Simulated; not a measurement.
# Relaxing BaGe3

Computed with an electronic-structure code, DFT PBE, scalar-relativistic, plane waves, PAW. Cutoff 420 eV, Γ-centred k mesh, Gaussian smearing, no spin polarisation in the final step.

The start is a database structure of BaGe3, space group P6_3/mmc (No. 194).

```
Ba Ge
1.0
     6.89162    0.00000    0.00000
    -3.44581    5.96832    0.00000
     0.00000    0.00000    5.07584
Ba Ge
2 6
Direct
  0.66667 0.33333 0.25000
  0.33333 0.66667 0.75000
  0.87457 0.74914 0.75000
  0.25086 0.12543 0.75000
  0.87457 0.12543 0.75000
  0.12543 0.25086 0.25000
  0.74914 0.87457 0.25000
  0.12543 0.87457 0.25000
```

Steps on the 3×3×4 mesh (8 atoms). 6 of 6 steps are shown, and the free energy counts from the last. Trial steps that were taken back and renewals of the plane-wave basis can be among the rows.

```tsv
step	ΔF (meV/atom)	V (Å³/atom)	P (GPa)	largest force component (eV/Å)
1	52.5	26.10	0.77	0.847
2	9.3	25.44	-0.02	0.087
3	8.3	25.14	0.58	0.260
4	0.2	25.58	-0.24	0.026
5	-0.1	25.53	-0.09	0.024
6	0.0	25.53	-0.09	0.024
```

Steps on the 6×6×8 mesh (8 atoms). 3 of 5 steps are shown, and the free energy counts from the last.

```tsv
step	ΔF (meV/atom)	V (Å³/atom)	P (GPa)	largest force component (eV/Å)
1	29.2	25.53	0.46	0.261
2	0.2	26.04	-0.15	0.015
5	0.0	25.95	0.00	0.002
```

A final relaxation ran on a 6×6×8 mesh. The relaxed crystal, P6_3/mmc (No. 194):

Space group P6_3/mmc (No. 194). a = 6.927 Å, b = 6.927 Å, c = 4.996 Å, α = 90.00°, β = 90.00°, γ = 120.00°
| atom | site | symmetry | x | y | z |
| --- | --- | --- | --- | --- | --- |
| Ba | 2d | -6m2 | 0.6667 | 0.3333 | 0.2500 |
| Ge | 6h | mm2 | 0.8720 | 0.7440 | 0.7500 |

```json
{"Volume per atom": "25.95 Å³", "Density": "5.68 g/cm³", "Energy over the elements": "-0.40 eV/atom", "Gap on the 6×6×8 mesh": "0 eV (a metal)"}
```

Energies over the elements count from the elements' standard structures at the same level, with no empirical corrections.

The final run used a 6×6×8 mesh on its 8-atom cell and 0.10 eV smearing. For metals, differences of a few meV/atom aren't resolved.

Symmetry constrained the relaxation, so the result can be a saddle point.

Cost: 3 runs of about 3.3 core-minutes in all, on Intel Xeon Platinum 8375C (Ice Lake) (shared hosts).